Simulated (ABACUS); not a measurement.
Crystal: TbSe.

```
CELL_PARAMETERS angstrom
0.00000 2.87050 2.87050
2.87050 0.00000 2.87050
2.87050 2.87050 0.00000
ATOMIC_POSITIONS crystal
Tb 0.00000 0.00000 0.00000
Se 0.50000 0.50000 0.50000
```

| Item | Value |
| --- | --- |
| Program | ABACUS 3.10.1 |
| Task | single point |
| Functional | PBE |
| Potentials or basis | PseudoDojo NC SR 0.4.1 PBE standard, lanthanides 3+ (f in core) |
| Cutoff | 1361 eV |
| Density cutoff | 5442 eV |
| Basis | DZP LCAO (the cutoffs set its grid) |
| k mesh | 8 × 8 × 8 |
| Occupations | fermi-dirac, width 0.05 eV |
| Spin | collinear spin, ferromagnetic start |
| Starting moments | [1.0, 1.0] μB |

On this cell: largest force zero by symmetry; net moment 0.00 μB per cell; band gap on the k mesh none (metal or under the smearing width).

The same run follows on a disturbed copy (atoms moved at random, drawn with an rms of 0.05 Å):

```
Tb Se
1.0
     0.00000    2.87050    2.87050
     2.87050    0.00000    2.87050
     2.87050    2.87050    0.00000
Tb Se
1 1
Direct
  0.99084 0.01271 0.99775
  0.50341 0.50360 0.50015
```

Problem. What changes?

Solution. The energy (extrapolated to zero smearing) moves by +4.1 meV/atom; largest force 0.341 eV/Å; net moment 0.00 μB per cell; band gap on the k mesh none (metal or under the smearing width).

Forces on the atoms (eV/Å):
```
Tb  -0.136  0.305  0.070
Se   0.136 -0.305 -0.070
```

Caveats: the atomic orbitals were generated for these runs and aren't a published set; the magnetic or orbital state may not be the lowest; all typed moments are zero, and the program then starts from 1 μB on every atom; spin-orbit coupling is left out, which moves the levels of the heavy elements; the 4f electrons are frozen in the core as for a trivalent ion, so they carry no moment and show no levels; the basis of atomic orbitals isn't converged, which shifts pressures, moduli and gaps.

Time and hardware: of two timed runs behind this (PBE single point; inputs of 2 atoms), the shorter took 13 s of wall time and the longer 23 s, on 4 MPI ranks of Intel Xeon Platinum 8581C (Emerald Rapids). Launch command: `OMP_NUM_THREADS=1 mpirun -np 4 abacus > log`. The hosts were shared with other jobs, which can slow a run.
